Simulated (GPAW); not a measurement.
A run of GPAW 26.7.0:

The input run.py:

```python
import spglib
from ase import Atoms
from ase.calculators.mixing import SumCalculator
from ase.eos import EquationOfState
from ase.io import Trajectory, read
from ase.units import GPa
from dftd4.ase import DFTD4
from gpaw import GPAW, PW, setup_paths

setup_paths.insert(0, '.')

atoms = read('CaNi2.cif')
cell, positions, numbers = spglib.find_primitive(
    (atoms.cell[:], atoms.get_scaled_positions(), atoms.numbers), symprec=1e-4)
atoms = Atoms(numbers, cell=cell, scaled_positions=positions, pbc=True)
atoms.set_initial_magnetic_moments([1.0, 1.0, 1.0, 1.0, 0.0, 0.0])

traj = Trajectory('eos.traj', 'w')
volumes, energies = [], []
for x in [0.94, 0.96, 0.98, 1.0, 1.02, 1.04, 1.06]:
    a = atoms.copy()
    a.set_cell(atoms.cell * x**(1 / 3), scale_atoms=True)
    calc = GPAW(mode=PW(600),
                xc='AM05',
                kpts={'size': (4, 4, 4), 'gamma': True},
                occupations={'name': 'fermi-dirac', 'width': 0.05},
                nbands=69,
                convergence={'density': 1e-05, 'energy': 1e-05},
                maxiter=150,
                txt=f'eos-{x:.2f}.txt')
    a.calc = SumCalculator([calc, DFTD4(method='am05')])
    energies.append(a.get_potential_energy())
    volumes.append(a.get_volume())
    p = -a.get_stress()[:3].mean() / GPa
    calc.write(f'eos-{x:.2f}.gpw')
    traj.write(a)
    print(f'{x:.2f} {volumes[-1]:10.4f} A^3 {energies[-1]:14.6f} eV {p:9.3f} GPa', flush=True)

v0, e0, B = EquationOfState(volumes, energies, eos='birchmurnaghan').fit()
print(f'V0 = {v0:.4f} A^3, E0 = {e0:.6f} eV, B0 = {B / GPa:.2f} GPa')
```

CaNi2.cif

```cif
data_CaNi2
_cell_length_a 7.12532977
_cell_length_b 7.12532977
_cell_length_c 7.12532977
_cell_angle_alpha 90.00000000
_cell_angle_beta 90.00000000
_cell_angle_gamma 90.00000000
_space_group_name_H-M_alt 'Fd-3m'
_space_group_name_Hall 'F 4d 2 3 -1d'
_space_group_IT_number 227
loop_
_space_group_symop_operation_xyz
'x,y,z'
'-y+1/4,x+1/4,z+1/4'
'-x,-y+1/2,z+1/2'
'y+3/4,-x+1/4,z+3/4'
'x,-y,-z'
'-y+1/4,-x+3/4,-z+3/4'
'-x,y+1/2,-z+1/2'
'y+3/4,x+3/4,-z+1/4'
'z,x,y'
'z+1/4,-y+1/4,x+1/4'
'z+1/2,-x,-y+1/2'
'z+3/4,y+3/4,-x+1/4'
'-z,x,-y'
'-z+3/4,-y+1/4,-x+3/4'
'-z+1/2,-x,y+1/2'
'-z+1/4,y+3/4,x+3/4'
'y,z,x'
'x+1/4,z+1/4,-y+1/4'
'-y+1/2,z+1/2,-x'
'-x+1/4,z+3/4,y+3/4'
'-y,-z,x'
'-x+3/4,-z+3/4,-y+1/4'
'y+1/2,-z+1/2,-x'
'x+3/4,-z+1/4,y+3/4'
'-x+1/4,-y+1/4,-z+1/4'
'y,-x,-z'
'x+1/4,y+3/4,-z+3/4'
'-y+1/2,x,-z+1/2'
'-x+1/4,y+1/4,z+1/4'
'y,x+1/2,z+1/2'
'x+1/4,-y+3/4,z+3/4'
'-y+1/2,-x+1/2,z'
'-z+1/4,-x+1/4,-y+1/4'
'-z,y,-x'
'-z+3/4,x+1/4,y+3/4'
'-z+1/2,-y+1/2,x'
'z+1/4,-x+1/4,y+1/4'
'z+1/2,y,x+1/2'
'z+3/4,x+1/4,-y+3/4'
'z,-y+1/2,-x+1/2'
'-y+1/4,-z+1/4,-x+1/4'
'-x,-z,y'
'y+3/4,-z+3/4,x+1/4'
'x,-z+1/2,-y+1/2'
'y+1/4,z+1/4,-x+1/4'
'x+1/2,z+1/2,y'
'-y+3/4,z+3/4,x+1/4'
[... 72 lines left out ...]
'x+1/4,-z+1/4,y+1/4'
'-x+3/4,-y+1/4,-z+3/4'
'y+1/2,-x,-z+1/2'
'x+3/4,y+3/4,-z+1/4'
'-y,x,-z'
'-x+3/4,y+1/4,z+3/4'
'y+1/2,x+1/2,z'
'x+3/4,-y+3/4,z+1/4'
'-y,-x+1/2,z+1/2'
'-z+3/4,-x+1/4,-y+3/4'
'-z+1/2,y,-x+1/2'
'-z+1/4,x+1/4,y+1/4'
'-z,-y+1/2,x+1/2'
'z+3/4,-x+1/4,y+3/4'
'z,y,x'
'z+1/4,x+1/4,-y+1/4'
'z+1/2,-y+1/2,-x'
'-y+3/4,-z+1/4,-x+3/4'
'-x+1/2,-z,y+1/2'
'y+1/4,-z+3/4,x+3/4'
'x+1/2,-z+1/2,-y'
'y+3/4,z+1/4,-x+3/4'
'x,z+1/2,y+1/2'
'-y+1/4,z+3/4,x+3/4'
'-x,z,-y'
'x+1/2,y+1/2,z'
'-y+3/4,x+3/4,z+1/4'
'-x+1/2,-y,z+1/2'
'y+1/4,-x+3/4,z+3/4'
'x+1/2,-y+1/2,-z'
'-y+3/4,-x+1/4,-z+3/4'
'-x+1/2,y,-z+1/2'
'y+1/4,x+1/4,-z+1/4'
'z+1/2,x+1/2,y'
'z+3/4,-y+3/4,x+1/4'
'z,-x+1/2,-y+1/2'
'z+1/4,y+1/4,-x+1/4'
'-z+1/2,x+1/2,-y'
'-z+1/4,-y+3/4,-x+3/4'
'-z,-x+1/2,y+1/2'
'-z+3/4,y+1/4,x+3/4'
'y+1/2,z+1/2,x'
'x+3/4,z+3/4,-y+1/4'
'-y,z,-x'
'-x+3/4,z+1/4,y+3/4'
'-y+1/2,-z+1/2,x'
'-x+1/4,-z+1/4,-y+1/4'
'y,-z,-x'
'x+1/4,-z+3/4,y+3/4'
'-x+3/4,-y+3/4,-z+1/4'
'y+1/2,-x+1/2,-z'
'x+3/4,y+1/4,-z+3/4'
'-y,x+1/2,-z+1/2'
'-x+3/4,y+3/4,z+1/4'
'y+1/2,x,z+1/2'
'x+3/4,-y+1/4,z+3/4'
'-y,-x,z'
'-z+3/4,-x+3/4,-y+1/4'
'-z+1/2,y+1/2,-x'
'-z+1/4,x+3/4,y+3/4'
'-z,-y,x'
'z+3/4,-x+3/4,y+1/4'
'z,y+1/2,x+1/2'
'z+1/4,x+3/4,-y+3/4'
'z+1/2,-y,-x+1/2'
'-y+3/4,-z+3/4,-x+1/4'
'-x+1/2,-z+1/2,y'
'y+1/4,-z+1/4,x+1/4'
'x+1/2,-z,-y+1/2'
'y+3/4,z+3/4,-x+1/4'
'x,z,y'
'-y+1/4,z+1/4,x+1/4'
'-x,z+1/2,-y+1/2'
loop_
_atom_site_label
_atom_site_type_symbol
_atom_site_symmetry_multiplicity
_atom_site_Wyckoff_symbol
_atom_site_fract_x
_atom_site_fract_y
_atom_site_fract_z
_atom_site_occupancy
Ni1 Ni 16 d 0.3750000000 0.8750000000 0.1250000000 1
Ca1 Ca 8 a 0.2500000000 0.2500000000 0.2500000000 1
```

Potentials or basis: PAW data sets generated in the run's folder for this functional, pw.

The run is started by

```sh
$ gpaw-setup -f AM05 Ca Ni
$ OMP_NUM_THREADS=1 python run.py
```

Hardware: 1 thread of Arm Neoverse V1, with other jobs on the host.

**Question.** How long does it take, and how much memory?

**Answer.** It took 16 min on 1 thread of Arm Neoverse V1, with other jobs on the host, peak memory 0.57 GiB. Counts: scf iterations 108, plane waves 2874, bands 69, k points 8.
